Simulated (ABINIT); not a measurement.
A run of ABINIT 10.8.3 (patched build) is set up as follows.

run.abi

```
# Pseudopotentials
pp_dirpath "./"
pseudos "Ca.LDA_PW-JTH.xml, F.LDA_PW-JTH.xml"

# Structure
acell 3.8622172388 3.8622172388 3.8622172388 Angstrom
rprim
     0.0000000000     0.7071067812     0.7071067812
     0.7071067812     0.0000000000     0.7071067812
     0.7071067812     0.7071067812     0.0000000000
ntypat 2
znucl 20 9
natom 3
typat 1 2 2
xcart
     0.0000000000     0.0000000000     0.0000000000
     7.7412630695     7.7412630695     7.7412630695
     2.5804210232     2.5804210232     2.5804210232

# Plane-wave basis
ecut 23.0
pawecutdg 45.0

# k points
kptopt 1
ngkpt 6 6 6
nshiftk 1
shiftk 0.0 0.0 0.0

# Exchange and correlation
ixc 7

# Bands and occupations
nband 16
occopt 3
tsmear 0.05 eV

# SCF cycle
nstep 100
tolvrs 1.0e-9

# Output
iomode 3
prtwf 0
prtden 0
prteig 0
prtebands 0
prtvol 2
```

Potentials or basis: JTH PAW LDA v2.0.

Command:

```sh
$ abinit run.abi > log 2>&1
```

**Question.** Estimate the band gap on the k mesh.

**Answer.** 6.91 eV, indirect (least direct gap 7.17 eV).

**Question.** What does it give for the pressure?

**Answer.** -6.7 GPa.

A k mesh can miss the band edges. Expect the measured gap to be larger: semilocal functionals such as LDA lack the derivative discontinuity.

The LDA single point behind this (3 atoms in its input) took 11 s of wall time on one thread of Arm Neoverse V1. The host was shared, so the time is rough.
